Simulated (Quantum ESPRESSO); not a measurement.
# CdTe: equation of state with LDA

The system is CdTe.

```
Te Cd
1.0
     4.63327    0.00000    0.00000
    -2.31663    4.01253    0.00000
     0.00000    0.00000    7.60243
Te Cd
2 2
Direct
  0.66667 0.33333 0.87464
  0.33333 0.66667 0.37464
  0.66667 0.33333 0.50036
  0.33333 0.66667 0.00036
```

Measurements of this composition are mostly on another form, of space group No. 216.

```yaml
Program: Quantum ESPRESSO 7.5
Task: equation of state
Functional: LDA
Potentials_or_basis: GBRV 1.5 LDA
Cutoff: 612 eV
Density_cutoff: 4898 eV
k_mesh: 7 × 7 × 4
Occupations: fermi-dirac, width 0.05 eV
Spin: no spin polarisation
Form_of_the_LDA_correlation: PZ81
Mixing_beta: 0.5
Most_SCF_iterations: 120
SCF_threshold: 8e-10 Ry
```

* Equilibrium volume: 33.17 Å³/atom (rough: see the caveat)
* Bulk modulus at fixed shape and positions: 47 GPa (rough)

Energy against volume, from the lowest point:
| volume (Å³/atom) | energy (meV/atom) |
| --- | --- |
| 33.214 | 0.00 |
| 33.921 | 2.33 |
| 34.628 | 8.49 |
| 35.334 | 18.04 |
| 36.041 | 30.55 |
| 36.748 | 45.66 |
| 37.454 | 63.10 |

All runs of the series together: 4.8 min on 2 threads of Arm Neoverse V1, on a shared host.

Caveat: the minimum lies near or beyond the end of the volumes run; the cell was scaled at fixed shape and fractional positions, which overstates the stiffness of a crystal with free parameters, most of all of layers and chains. The run has no spin-orbit coupling, so splittings on Te are missing.
